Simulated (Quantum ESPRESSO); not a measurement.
# AlIr under changes of volume

One of the cells (13.427 Å³/atom); the others are scaled copies at fixed shape and fractional positions:

```xyz
2
Lattice="2.9946 0.0000 0.0000 0.0000 2.9946 0.0000 0.0000 0.0000 2.9946" Properties=species:S:1:pos:R:3 pbc="T T T"
Ir    1.4973    1.4973    1.4973
Al    0.0000    0.0000    0.0000
```

The cell comes from a database or a generator and needn't be the stable form of this composition.

| Property | Result |
| --- | --- |
| Program | Quantum ESPRESSO 7.5 |
| Functional | LDA |
| Potentials or basis | GBRV 1.5 LDA |
| Cutoff | 612 eV |
| Density cutoff | 4898 eV |
| k mesh | 9 × 9 × 9 |
| Occupations | fermi-dirac, width 0.05 eV |
| Spin | no spin polarisation |

```tsv
volume (Å³/atom)	energy over the lowest point (meV/atom)	pressure (GPa)
12.621	15.15	10.5
12.890	2.71	4.3
13.158	0.00	-1.1
13.427	?	?
13.695	19.75	-10.4
13.964	40.42	-14.3
14.232	67.21	-17.7
```

**Question.** What does the run at 13.427 Å³/atom give?

**Answer.** Energy over the lowest point 6.03 meV/atom; pressure -6.0 GPa.

Worked out: A Birch-Murnaghan fit of order 3 (a polynomial in V^(-2/3)) to the other rows has its minimum at 13.10 Å³/atom with B0 = V·E''(V) = 259 GPa and B' = 4.6. It gives 6.02 meV/atom at 13.427 Å³/atom, against the run's 6.03, and -dE/dV = -6.0 GPa, against -6.0.

Energies are extrapolated to zero smearing.

Time and hardware: 7 timed runs behind this (LDA single point; inputs of 2 atoms) needed 4 to 4.3 s of wall time each (median 4.2 s), on 2 MPI ranks of Intel Xeon 6975P-C (Granite Rapids). Launch command: `OMP_NUM_THREADS=1 mpirun -n 2 pw.x -nk 2 -in pw.in > pw.out`. The hosts were shared with other jobs.
